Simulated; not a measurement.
A plane-wave DFT run (scalar-relativistic PAW potentials unless the input names others): input and command.

```yaml
crystal:
  lattice:
    - [0.0, 3.0719100142, 3.0719100142]
    - [3.0719100142, 0.0, 3.0719100142]
    - [3.0719100142, 3.0719100142, 0.0]
  atoms:
    - { symbol: Sr, position: [0.0, 0.0, 0.0] }
basis:
  ecutwfc: 420
kpoints:
  mp_grid: { grid: [12, 12, 12], kspacing: 0.3 }
hamiltonian:
  xc: pbe
scf:
  occupations: { method: gaussian, width: 0.1 }
  max_iter: 60
output:
  forces: true
  eigenvalues: true
  stress: true
```

```bash
dft run input.yaml --threads 1 --pin off --max-ram 2560MiB --backend cpu --events-out ev --progress --plain --runs-dir out
```

Task: What will the program do with this input?

Result: The program refuses it, because of a mesh typed together with a spacing (kpoints.mp_grid.kspacing: not typed → 0.3). Without that key it is accepted.

Abridged log:
```
Error: invalid value for `kpoints.mp_grid.kspacing`: mutually exclusive with `grid` — set one or the other
```